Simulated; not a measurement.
## NiBi: do energies and stresses tell the same story?

These are results of an electronic-structure code, DFT PBE, scalar-relativistic, plane waves, PAW, not measurements.

Plane waves to 420 eV, a k mesh through Γ of 12×12×10 on the computed 4-atom cell and Gaussian smearing (0.10 eV); no spin polarisation.

Relaxed cell: Cmcm, a = 3.752 Å, b = 10.139 Å, c = 4.050 Å, α = 90.00°, β = 90.00°, γ = 90.00°, 4 atoms in the primitive cell.

Energies at zero smearing and pressures from the stress tensor, at volumes with shape and atoms relaxed:
| V (Å³/atom) | E − E(first) (meV/atom) | P (GPa) |
| --- | --- | --- |
| 17.525 | 0.00 | 10.65 |
| 18.103 | -30.39 | 6.42 |
| 18.681 | -46.88 | 2.91 |
| 19.259 | -51.88 | 0.01 |
| 19.836 | -47.40 | -2.36 |
| 20.414 | -35.25 | -4.25 |

Q: Check P = −dE/dV between neighbouring volumes, and get the bulk modulus from the pressures alone.

A: With 1 eV/Å³ = 160.2 GPa:
| middle V (Å³/atom) | −ΔE/ΔV (GPa) | mean P (GPa) |
| --- | --- | --- |
| 17.814 | 8.429 | 8.533 |
| 18.392 | 4.572 | 4.667 |
| 18.970 | 1.387 | 1.462 |
| 19.547 | -1.243 | -1.174 |
| 20.125 | -3.368 | -3.306 |

The two differ by 0.10 GPa at most. The mean of two end pressures misses the average over a step by about ΔV² P″/12, up to 0.07 GPa here; with that taken off 0.04 GPa remains. The stress is the derivative of the free energy, not of the energy at zero smearing, and with free energies 0.00 GPa remains. Around V = 19.259 Å³/atom, the two neighbours give B = −V ΔP/ΔV = 19.259 × 5.27 / 1.156 = 87.9 GPa, against B0 = 86.9 GPa from the Birch–Murnaghan fit of the energies.

Spin-orbit coupling is left out, which matters for the bands of heavy elements. Spin polarisation was left out, and a magnetic state may lie lower.

A ferromagnetic start lost its moments in a first run, so spin was left out; other magnetic orders weren't tried.

Cost: 7 runs of about 23 core-minutes in all, on Arm Neoverse V2 (shared hosts).